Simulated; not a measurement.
**Straining CsAu**

These are results of an electronic-structure code, DFT LDA, scalar-relativistic, plane waves, PAW, not measurements. Run with 420 eV cutoff, 8×8×8 k-mesh, Gaussian smearing of 0.02 eV, no spin polarisation.

The relaxed crystal:

```xyz
2
Lattice="4.0472 0.0000 0.0000 0.0000 4.0472 0.0000 0.0000 0.0000 4.0472" Properties=species:S:1:pos:R:3 pbc="T T T"
Cs    2.0236    2.0236    2.0236
Au    0.0000    0.0000    0.0000
```

Deformation: uniaxial strain along c, with the lengths of a and b and the atoms relaxed and the angles held, all within the symmetry that the strain leaves. Energies are extrapolated to zero smearing. Gaps are Kohn–Sham gaps over the whole zone.

Spin-orbit coupling is left out, which matters for the bands and energies of heavy elements.

```tsv
strain (%)	ΔE (meV/atom)	a (Å)	b (Å)	c (Å)	gap (eV)
-3.0	1.2	4.093	4.093	3.926	0.64
-2.0	0.5	4.077	4.077	3.966	0.66
-1.0	0.1	4.060	4.060	4.007	0.67
+0.0	0.0	4.047	4.047	4.047	0.69
+1.0	0.1	4.028	4.028	4.088	0.67
+2.0	0.5	4.012	4.012	4.128	0.66
+3.0	1.2	3.995	3.995	4.169	0.64
```

**Question.** What stiffness (1/V) d²E/dε² at zero strain does a cubic fit over all points give?

**Answer.** A cubic fit gives (1/V) d²E/dε² = 13 GPa at zero strain (Young's modulus along this axis, angles held).

**Question.** How does the free axis a answer a small strain?

**Answer.** Between the innermost points its strain is -0.40 times the applied one.

**Question.** How fast does the gap move with strain on either side?

**Answer.** 11 meV per percent on the compressed side and -11 meV per percent on the stretched side; it is indirect at -1.0 %, indirect at zero and indirect at +1.0 %.

Timing: 14 of the runs behind this (inputs of 2 atoms) needed 1.3 to 23 s of wall time each (median 9.8 s), on one thread of Arm Neoverse V1 or Intel Xeon 6975P-C (Granite Rapids). Among them: LDA single point, 1.3 s; LDA cell relaxation (6 runs), 21 to 23 s each. The times give a sense of scale, and aren't a controlled comparison. The hosts were shared, so the times are rough. The program was a development build.
